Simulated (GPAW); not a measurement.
## B2W: single point with PBEsol

Crystal: B2W.

```
CELL_PARAMETERS angstrom
3.02000 0.00000 0.00000
-1.51000 2.61540 0.00000
0.00000 0.00000 3.05000
ATOMIC_POSITIONS crystal
W 0.00077 0.00275 0.99415
B 0.65802 0.32904 0.50565
B 0.33901 0.68483 0.49488
```

The cell isn't the ideal one: atoms moved at random, drawn with an rms of 0.05 Å.

```
Program             : GPAW 26.7.0
Task                : single point
Functional          : PBEsol
Potentials or basis : PAW data sets generated in the run's folder for this functional
Cutoff              : 800 eV
Basis               : pw
k mesh              : 10 × 10 × 9
Occupations         : fermi-dirac, width 0.05 eV
Spin                : no spin polarisation
```

- Pressure: 30.0 GPa
- Largest force: 1.055 eV/Å
- Band gap on the k mesh: none (metal or under the smearing width)

Forces on the atoms (eV/Å):
```
W   -0.098  0.040  0.374
B    0.176  0.954 -0.415
B   -0.077 -0.994  0.041
```

Stress tensor (GPa, compression positive):
```
25.12  0.07 -0.17
 0.07 25.11 -0.12
-0.17 -0.12 39.71
```

Levels at points of the mesh, in eV from the Fermi level:
```csv
k point,band 7,band 8,band 9,band 10,band 11,band 12,band 13,band 14
"(0.00, 0.00, 0.00)",-6.21,-6.07,-3.72,0.32,0.44,2.94,3.14,3.52
"(0.00, 0.50, 0.00)",-6.41,-6.21,-5.35,-0.68,1.15,1.41,2.30,5.85
"(0.50, 0.00, 0.00)",-6.57,-6.42,-5.58,-0.61,1.46,1.77,2.33,5.69
"(0.50, 0.50, 0.00)",-6.53,-6.39,-5.55,-0.62,1.45,1.66,2.33,5.71
```

It took 2 min on 1 thread of Arm Neoverse V2, with other jobs on the host, peak memory 0.46 GiB.

The run has no spin-orbit coupling, so splittings on W are missing.
